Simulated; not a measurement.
Ti2O:

```xyz
3
Lattice="2.9194 0.0000 0.0000 -1.4597 2.5283 0.0000 0.0000 0.0000 4.7130" Properties=species:S:1:pos:R:3 pbc="T T T"
Ti    0.0000    1.6855    3.3993
Ti    1.4597    0.8428    1.3137
O     0.0000    0.0000    0.0000
```

Base run:

| Quantity | Value |
| --- | --- |
| Program | unnamed code |
| Functional | PBEsol |
| Potentials or basis | all-electron LAPW, scalar-relativistic |
| Cutoff | 319 eV (chosen from the basis error) |
| Basis error allowed | 0.002 eV/atom |
| k mesh | 10 × 10 × 6 |
| Occupations | fermi-dirac, width 0.05 eV |
| Spin | no spin polarisation |

Its results: band gap on the k mesh none (metal or under the smearing width); pressure 4.4 GPa; largest force 1.331 eV/Å.

The run is repeated on the same cell with these changes: hubbard terms from none to Ti d U = 6 eV. What comes out?

Band gap on the k mesh none (metal or under the smearing width); pressure 13.7 GPa; largest force 1.241 eV/Å.

Caveats: forces of over 1 eV/Å show positions far from the minimum, so gaps and moduli don't describe the material at rest; the density of states is complete only up to the lowest level of the last band computed; semilocal functionals often make such compounds metallic where correlation or magnetic order opens a gap, which also shifts bond lengths (some runs); U is the effective U less J, on atomic orbitals that reach past the spheres (some runs); U without spin polarisation on a metal has little footing (some runs).

Cost: of two timed runs behind this (inputs of 3 atoms), the shorter needed 11 s of wall time and the longer 17 s, on 2 threads of Arm Neoverse V2. Launch command: `dft run input.yaml --threads 2 --pin off --max-ram 8192MiB --backend cpu --events-out ev --progress --plain --runs-dir out`. The hosts were shared, so the times are rough. The program was a development build.
